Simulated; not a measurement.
## A family in space group P4mm

Computed with an electronic-structure code, DFT, PBE, all-electron LAPW, scalar-relativistic.

All cells have space group P4mm and are held fixed (conventional cell and sites). Prototypes and MP cells are computed structures that needn't be known or stable phases of these compounds. Gaps are the smallest over the k mesh and a high-symmetry path; Bader charges come from PAW runs of the same cells. Semilocal functionals give too small gaps and can close them; gaps under 0.4 eV may also close off the mesh.

Spin–orbit coupling is left out, though it moves levels of the heavy atoms by tenths of an eV or more.

BaTiO3: a = 4.00 Å, b = 4.00 Å, c = 4.02 Å; Ba 1a (0.000 0.000 0.000), Ti 1b (0.500 0.500 0.482), O 1b (0.500 0.500 0.016), O 2c (0.500 0.000 0.515); 7×7×7 mesh, smearing 0.03 eV, COD 2100858, reported
TiPbO3: a = 3.90 Å, b = 3.90 Å, c = 4.15 Å; Ti 1b (0.500 0.500 0.538), Pb 1a (0.000 0.000 0.000), O 1b (0.500 0.500 0.113), O 2c (0.500 0.000 0.615); 9×9×8 mesh, smearing 0.03 eV, COD 2107521, measured
RbNbO3: a = 4.01 Å, b = 4.01 Å, c = 4.32 Å; Rb 1a (0.000 0.000 0.000), Nb 1b (0.500 0.500 0.525), O 1b (0.500 0.500 0.951), O 2c (0.500 0.000 0.474); 7×7×7 mesh, smearing 0.05 eV, COD 1568982, measured, may be off

```tsv
compound	P (GPa)	gap (eV)	Bader charges (e)
BaTiO3	2.7	1.83	Ba +1.53, Ti +2.21, O -1.23, O -1.26
TiPbO3	5.2	1.76	Ti +2.21, Pb +1.38, O -1.15, O -1.22
```

Q: Predict the row of RbNbO3 (no spin polarisation).

A: P (GPa): 1.8, gap (eV): 1.56, Bader charges (e): Rb +0.82, Nb +2.69, O -1.12, O -1.19.

Time and hardware: 6 timed runs behind this (inputs of 5 atoms) took 23 s to 6.1 min of wall time each (median 63 s), on 2 threads of Arm Neoverse V1 (where recorded). Launch command of the longest: `dft run input.yaml --threads 2 --pin off --max-ram 8192MiB --backend cpu --events-out ev --progress --plain --runs-dir out`. Some hosts were shared, so the times are rough. The program was a development build.
